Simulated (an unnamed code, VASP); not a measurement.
Given: the input of a run of the unnamed code on LiBr.

The input input.yaml:

```yaml
crystal:
  lattice:
    - [4.1398709784, 0.0, 0.0]
    - [-2.0699354892, 3.5852334357, 0.0]
    - [0.0, 0.0, 6.69329149]
  atoms:
    - { symbol: Br, position: [0.3333333333, 0.6666666667, 0.99812276] }
    - { symbol: Br, position: [0.6666666667, 0.3333333333, 0.49812276] }
    - { symbol: Li, position: [0.3333333333, 0.6666666667, 0.37687524] }
    - { symbol: Li, position: [0.6666666667, 0.3333333333, 0.87687524] }
hamiltonian:
  xc: pbe
  pseudopotentials: { kind: paw }
kpoints:
  mp_grid: { grid: [8, 8, 4] }
scf:
  occupations: { method: fermi_dirac, width: 0.05 }
output:
  forces: true
  stress: true
  eigenvalues: true
```

Potentials or basis: unnamed-code PAW.

The run is started by

```bash
$ dft run input.yaml --threads 2 --pin off --max-ram 5120MiB --backend cpu --events-out ev --progress --plain --runs-dir out
```

Q: Set up the same calculation for VASP 6.6.1. Potentials there: VASP PAW PBE potentials, release 64 (Br, Li_sv).

A: As run (the cutoff follows the program's own potentials):

The input INCAR:

```
SYSTEM = LiBr
PREC = Accurate
ENCUT = 520
EDIFF = 1E-7
ISMEAR = -1
SIGMA = 0.05
LREAL = .FALSE.
LASPH = .TRUE.
NELM = 60
ALGO = Normal
ISIF = 2
LWAVE = .FALSE.
LCHARG = .FALSE.
GGA = PE
NBANDS = 18
```

File KPOINTS:

```
Automatic mesh
0
G
  8 8 4
  0 0 0
```

Contents of POSCAR:

```
LiBr
1.0
    4.1398709784      0.0000000000      0.0000000000
   -2.0699354892      3.5852334357      0.0000000000
    0.0000000000      0.0000000000      6.6932914900
Br Li
2 2
Direct
    0.3333333333      0.6666666667      0.9981227600
    0.6666666667      0.3333333333      0.4981227600
    0.3333333333      0.6666666667      0.3768752400
    0.6666666667      0.3333333333      0.8768752400
```

Potentials or basis: VASP PAW PBE potentials, release 64 (Br, Li_sv).

Run with:

```sh
$ cat potpaw_PBE.64/Br/POTCAR potpaw_PBE.64/Li_sv/POTCAR > POTCAR
$ mpirun -np 1 vasp_std > vasp.out
```

Both were run:

|  | VASP | unnamed code | unnamed code less VASP |
| --- | --- | --- | --- |
| gap on the k mesh at the Fermi level (eV) | 5.01 | 5.01 | -0.005 |
| least direct gap on the mesh (eV) | 5.01 | 5.01 | -0.005 |

With one functional, cell and mesh, what is left measures potentials, basis and numerics.

 A k mesh can miss the band edges.

Cost of the runs:

- unnamed code: 1.5 s of wall time on 2 threads of an Arm Neoverse V2, started by `dft run input.yaml --threads 2 --pin off --max-ram 5120MiB --backend cpu --events-out ev --progress --plain --runs-dir out`.

Each time is that of a single run on a shared host, so it is rough. A run may also have computed things that aren't shown. The unnamed code was a development build.
